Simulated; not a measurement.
Crystal: YSi.

```
Y Si
1.0
     2.14330   -5.28377    0.00000
     2.14330    5.28377    0.00000
     0.00000    0.00000    3.83365
Y Si
2 2
Direct
  0.85937 0.14063 0.25000
  0.14063 0.85937 0.75000
  0.57552 0.42448 0.25000
  0.42448 0.57552 0.75000
```

The cell is a database's computed one.

```yaml
Program: an electronic-structure code
Task: relaxation of cell and atoms
Functional: PBE
Dispersion: D4
Potentials_or_basis: built-in PAW
Cutoff: "420 eV (not typed: the program's choice for these potentials)"
k_mesh: 7 × 7 × 7
Occupations: fermi-dirac, width 0.05 eV
Spin: no spin polarisation
```

At the start: volume 21.71 Å³/atom.

**Question.** How do energy, volume and symmetry change on relaxing?

**Answer.** It ends after 5 steps and the volume is 21.13 Å³/atom (-2.7 %); space group Cmcm (No. 63, to 0.05 Å).

Step by step:
| step | energy change (eV) | largest force (eV/Å) | volume (Å³) |
| --- | --- | --- | --- |
| 1 | 0.0000 | 0.0634 | 86.83 |
| 2 | -0.0188 | 0.0226 | 84.66 |
| 3 | -0.0189 | 0.0199 | 84.61 |
| 4 | -0.0190 | 0.0073 | 84.51 |
| 5 | -0.0188 | 0.0073 | 84.51 |

Final structure:
```xyz
4
Lattice="2.1189 -5.2311 0.0000 2.1189 5.2311 0.0000 0.0000 0.0000 3.8122" Properties=species:S:1:pos:R:3 pbc="T T T"
Y     2.1189   -3.7592    0.9531
Y     2.1189    3.7592    2.8592
Si    2.1189   -0.7970    0.9531
Si    2.1189    0.7970    2.8592
```

Caveat: the plane-wave basis is chosen anew once the cell has moved, so the energies of steps on either side of that aren't comparable.

Cost: the PBE+D4 cell relaxation behind this (4 atoms in its input) took 9 s (wall time) on 2 threads of Intel Xeon 6975P-C (Granite Rapids), with a peak memory of 0.49 GiB. Command: `dft run input.yaml --threads 2 --pin off --max-ram 5632MiB --backend cpu --events-out ev --progress --plain --runs-dir out`. The host was shared, and the program was a development build.
